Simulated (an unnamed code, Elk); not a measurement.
**Bands of MgSe**

```xyz
2
Lattice="0.0000 2.7337 2.7337 2.7337 0.0000 2.7337 2.7337 2.7337 0.0000" Properties=species:S:1:pos:R:3 pbc="T T T"
Mg    0.0000    0.0000    0.0000
Se    2.7337    2.7337    2.7337
```

Atoms are numbered in the order listed.

Structure from Materials Project entry mp-10760 (possibly hypothetical), not relaxed further.

These are results of Elk 11.2.3 with local patches, DFT, PBE, all-electron APW+lo, Dirac cores, scalar-relativistic bands, not measurements.

Sampling and basis: a Γ-centred 8×8×8 k mesh, Fermi–Dirac smearing of 0.0136 eV, R·Kmax = 8 on the mean sphere radius, lmax = 10, no spin polarisation; local orbitals for empty d or f shells were added to the species files; the unnamed code's LAPW agrees with Elk's plain run of this crystal within 0.15 eV in the gap (where the two part, Elk's levels and gaps are left out).

Points in fractions of the reciprocal vectors of this cell: Γ (0, 0, 0), X (0.5, 0, 0.5), U (0.625, 0.25, 0.625), K (0.375, 0.375, 0.75), L (0.5, 0.5, 0.5), W (0.5, 0.25, 0.75). The path joins them by straight lines in the order Γ–X–U–K–Γ–L–W–X; legs that retrace an earlier one aren't tabulated. Energies are in eV from the top of the valence band.

**Question.** List the levels at X between -14 and 8 eV.

**Answer.** -11.48, -4.20, -1.76 (×2), 1.81, 4.00.

**Question.** List the levels at Γ between -14 and 8 eV.

**Answer.** -12.89, 0.00 (×3), 2.55, 7.43 (×3).

**Question.** List the levels at W between -14 and 8 eV.

**Answer.** -11.45, -3.27 (×2), -2.52, 4.52, 6.97, 7.57 (×2).

**Question.** What is the band gap?

**Answer.** 1.81 eV, indirect from Γ to X (0.5, 0, 0.5).

**Question.** What is the character of the state at the top of the valence band on the path?

**Answer.** Se p 69 %, Mg p 3 % inside the spheres, with 27 % between them (or in higher l).

**Question.** What is the character of the state at the bottom of the conduction band on the path?

**Answer.** Mg s 36 %, Se d 9 %, Se s 4 % inside the spheres, with 51 % between them (or in higher l).

Kohn–Sham gaps of semilocal functionals usually fall short of measured ones.

Wall time of the runs with 2 atoms in the input: unnamed code, 7.8 s on one thread (processor not recorded). Some hosts were shared with other jobs. The unnamed code was a development build.
